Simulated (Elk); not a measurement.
# CuI: strain and displacement

```xyz
4
Lattice="4.0902 0.0000 0.0000 0.0000 4.0902 0.0000 0.0000 0.0000 6.5515" Properties=species:S:1:pos:R:3 pbc="T T T"
Cu    2.0451    2.0451    0.0000
Cu    0.0000    0.0000    0.0000
I     2.0451    0.0000    1.6835
I     0.0000    2.0451    4.8680
```

Atom numbers follow the list: Cu1, Cu2, I3, I4.

Structure from Materials Project entry mp-22863 (possibly hypothetical), not relaxed further.

Spin–orbit coupling is left out, though it moves levels of the heavy atoms by tenths of an eV or more.

The calculation used DFT, PBE, all-electron APW+lo, Dirac cores, scalar-relativistic bands in Elk 11.2.3 with local patches.

Numerical set-up: a Γ-centred 7×7×4 k mesh, Fermi–Dirac smearing of 0.0136 eV, R·Kmax = 8 on the mean sphere radius, lmax = 10, no spin polarisation; no run of a second program bears this one out, and levels, gaps and moments can depend on Elk's basis and start.

x, y and z are the Cartesian axes of the cell as listed; fractional coordinates follow a strain, and an engineering shear is twice the off-diagonal strain component.

Vzz stands for the principal value of largest size of the field-gradient tensor, whatever its axis.

Spin–orbit coupling is left out, which moves gradients at and beside heavy atoms by some per cent and at worst by a factor of two.

Q: One change gave: Vzz in 10²¹ V/m²: Cu1 -0.60 → -0.83 (η = 0.26), I3 13.19 → 13.15 (η = 0.23); gap on the k mesh 1.59 → 1.57 eV. Which change was it?
A. equal xy, yz and zx engineering shear strains of +2 %
B. equal xy, yz and zx engineering shear strains of -3 %
C. equal xy, yz and zx engineering shear strains of -2 %
D. equal xy, yz and zx engineering shear strains of +3 %
E. equal xy, yz and zx engineering shear strains of -1 %

A: C. For equal xy, yz and zx engineering shear strains of -3 %: Vzz in 10²¹ V/m²: Cu1 -0.60 → -1.02 (η = 0.39), I3 13.19 → 13.11 (η = 0.36); gap on the k mesh 1.59 → 1.56 eV. For equal xy, yz and zx engineering shear strains of -1 %: Vzz in 10²¹ V/m²: Cu1 -0.60 → -0.67 (η = 0.10), I3 13.19 → 13.18 (η = 0.11); gap on the k mesh 1.59 → 1.58 eV. For equal xy, yz and zx engineering shear strains of +2 %: Vzz in 10²¹ V/m²: Cu1 -0.60 → -0.84 (η = 0.23), I3 13.19 → 13.15 (η = 0.20); gap on the k mesh 1.59 → 1.58 eV. For equal xy, yz and zx engineering shear strains of +3 %: Vzz in 10²¹ V/m²: Cu1 -0.60 → -1.06 (η = 0.36), I3 13.19 → 13.11 (η = 0.28); gap on the k mesh 1.59 → 1.57 eV.

Run times: 6 timed runs behind this (inputs of 4 atoms) took 2.5 to 4.4 min of wall time each (median 2.6 min), on one thread of Arm Neoverse V1 or Intel Xeon 6975P-C (Granite Rapids). Launch command: `OMP_NUM_THREADS=1 elk`. The hosts were shared with other jobs.
